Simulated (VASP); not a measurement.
Crystal: CaIn.

```
CELL_PARAMETERS angstrom
3.84340 0.00000 0.00000
0.00000 3.84340 0.00000
0.00000 0.00000 3.84340
ATOMIC_POSITIONS crystal
Ca 0.00000 0.00000 0.00000
In 0.50000 0.50000 0.50000
```

The cell comes from a database or a generator and needn't be the stable form of this composition.

Base run:

- Program: VASP 6.6.1
- Functional: r2SCAN
- Potentials or basis: VASP PAW PBE potentials, release 64 (Ca_sv, In_d)
- Cutoff: 520 eV
- k mesh: 6 × 6 × 6
- Occupations: methfessel-paxton, width 0.1 eV
- Spin: no spin polarisation

Its results: band gap on the k mesh none (metal or under the smearing width); pressure -0.1 GPa.

**Question.** The run is repeated on the same cell with these changes: functional from r2SCAN to PBEsol; further incar settings from ALGO = Normal; EDIFF = 1e-07; NBANDS = 18 to ALGO = Normal; EDIFF = 1e-06; NBANDS = 18. What comes out?

**Answer.** Band gap on the k mesh none (metal or under the smearing width); pressure -1.3 GPa.

Caveats: the PAW data sets were made with another functional, which shifts forces and pressure a little.

Wall-clock times with 2 atoms in the input: PBEsol single point, 21 s; r2SCAN single point, 71 s. They ran on one MPI rank of Intel Xeon Platinum 8488C (Sapphire Rapids). Launch command: `mpirun -np 1 vasp_std > vasp.out`. Each time covers all that its run computed. The hosts were shared with other jobs, which can slow a run.
